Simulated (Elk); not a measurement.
Write the native input for Elk 11.2.3 (patched build) that does the following.

- Task: single point
- Functional: PBEsol
- Potentials or basis: APW+lo converged
- rgkmax: 10
- k mesh: 7 × 7 × 7
- Occupations: fermi-dirac, width 0.05 eV
- Spin: no spin polarisation
- tasks: [0, 33, 43, 53]
- Muffin-tin radii: In 2.45, Te 2.45 bohr
- gmaxvr: 20
- lmaxapw: 10
- lmaxo: 10
- nrmtscf: 1.5
- nxlo: 2
- lorbcnd: yes
- nempty: 8
- epspot: 1e-06
- epsengy: 1e-05
- maxscl: 120
- tforce: yes
- tshift: no

In2Te3:

```
Te In
1.0
    -2.23709    6.70678    3.22436
     2.23709   -6.70678    3.22436
     2.23709    6.70678   -3.22436
Te In
3 2
Direct
  0.37098 0.02343 0.34755
  0.97318 0.97318 0.00000
  0.67588 0.02343 0.65245
  0.07875 0.24005 0.83869
  0.40136 0.24005 0.16131
```

The cell is a database's computed one.

The input as run:

elk.in

```
tasks
  0
  33
  43
  53

xctype
  22

rgkmax
  10.0

gmaxvr
  20.0

lmaxapw
  10

lmaxo
  10

nrmtscf
  1.5

nxlo
  2

lorbcnd
  .true.

nempty
  8

epspot
  1e-06

epsengy
  1e-05

maxscl
  120

stype
  3

swidth
  0.001837466

tforce
  .true.

plot3d
  0 0 0
  1 0 0
  0 1 0
  0 0 1
  28 28 28

tshift
  .false.

sppath
  './'

avec
  -4.22749025073 12.67398511655 6.09315413829
  4.22749025073 -12.67398511655 6.09315413829
  4.22749025073 12.67398511655 -6.09315413829

atoms
  2
  'Te.in'
  3
  0.3709840000 0.0234335000 0.3475505000   0.000 0.000 0.000
  0.9731835000 0.9731835000 0.0000000000   0.000 0.000 0.000
  0.6758830000 0.0234335000 0.6524495000   0.000 0.000 0.000
  'In.in'
  2
  0.0787470000 0.2400540000 0.8386930000   0.000 0.000 0.000
  0.4013610000 0.2400540000 0.1613070000   0.000 0.000 0.000

ngridk
  7 7 7
```

Te.in

```
 'Te'                                       : spsymb
 'tellurium'                                : spname
  -52.0000                                  : spzn
   232600.5708                              : spmass
  0.277350E-06    2.4500    40.9670    600    : rminsp, rmt, rmaxsp, nrmt
  17                                        : nstsp
   1   0   1   2.00000  T                   : nsp, lsp, ksp, occsp, spcore
   2   0   1   2.00000  T
   2   1   1   2.00000  T
   2   1   2   4.00000  T
   3   0   1   2.00000  T
   3   1   1   2.00000  T
   3   1   2   4.00000  T
   3   2   2   4.00000  T
   3   2   3   6.00000  T
   4   0   1   2.00000  T
   4   1   1   2.00000  T
   4   1   2   4.00000  T
   4   2   2   4.00000  F
   4   2   3   6.00000  F
   5   0   1   2.00000  F
   5   1   1   2.00000  F
   5   1   2   2.00000  F
   1                                        : apword
    0.1500   0  F                           : apwe0, apwdm, apwve
   0                                        : nlx
   5                                        : nlorb
   0   2                                    : lorbl, lorbord
    0.1500   0  F                           : lorbe0, lorbdm, lorbve
    0.1500   1  F
   1   2                                    : lorbl, lorbord
    0.1500   0  F                           : lorbe0, lorbdm, lorbve
    0.1500   1  F
   2   2                                    : lorbl, lorbord
    0.1500   0  F                           : lorbe0, lorbdm, lorbve
    0.1500   1  F
   2   2                                    : lorbl, lorbord
    0.1500   0  F                           : lorbe0, lorbdm, lorbve
   -1.5022   0  T
   0   2                                    : lorbl, lorbord
    0.1500   0  F                           : lorbe0, lorbdm, lorbve
   -0.5594   0  T
```

In.in

```
 'In'                                       : spsymb
 'indium'                                   : spname
  -49.0000                                  : spzn
   209300.4102                              : spmass
  0.285714E-06    2.4500    54.7600    600    : rminsp, rmt, rmaxsp, nrmt
  16                                        : nstsp
   1   0   1   2.00000  T                   : nsp, lsp, ksp, occsp, spcore
   2   0   1   2.00000  T
   2   1   1   2.00000  T
   2   1   2   4.00000  T
   3   0   1   2.00000  T
   3   1   1   2.00000  T
   3   1   2   4.00000  T
   3   2   2   4.00000  T
   3   2   3   6.00000  T
   4   0   1   2.00000  T
   4   1   1   2.00000  F
   4   1   2   4.00000  F
   4   2   2   4.00000  F
   4   2   3   6.00000  F
   5   0   1   2.00000  F
   5   1   1   1.00000  F
   1                                        : apword
    0.1500   0  F                           : apwe0, apwdm, apwve
   0                                        : nlx
   5                                        : nlorb
   0   2                                    : lorbl, lorbord
    0.1500   0  F                           : lorbe0, lorbdm, lorbve
    0.1500   1  F
   1   2                                    : lorbl, lorbord
    0.1500   0  F                           : lorbe0, lorbdm, lorbve
    0.1500   1  F
   2   2                                    : lorbl, lorbord
    0.1500   0  F                           : lorbe0, lorbdm, lorbve
    0.1500   1  F
   1   2                                    : lorbl, lorbord
    0.1500   0  F                           : lorbe0, lorbdm, lorbve
   -2.7840   0  T
   2   2                                    : lorbl, lorbord
    0.1500   0  F                           : lorbe0, lorbdm, lorbve
   -0.6687   0  T
```

Potentials or basis: APW+lo converged.

The run is started by

```sh
$ OMP_NUM_THREADS=8 elk
```

It gave:

| Quantity | Value |
| --- | --- |
| Largest force | 0.092 eV/Å |
| Band gap on the k mesh | none (metal or under the smearing width) |
| Density of states at the Fermi level | 0.11 states/eV per cell |

Caveat: forces at this basis size can be off by some per cent; some core charge leaks from the spheres.

Wall time 110 min on 8 threads of Intel(R) Xeon(R) Processor @ 2.50GHz (Skylake/Cascade Lake), with other jobs on the host, peak memory 3 GiB.
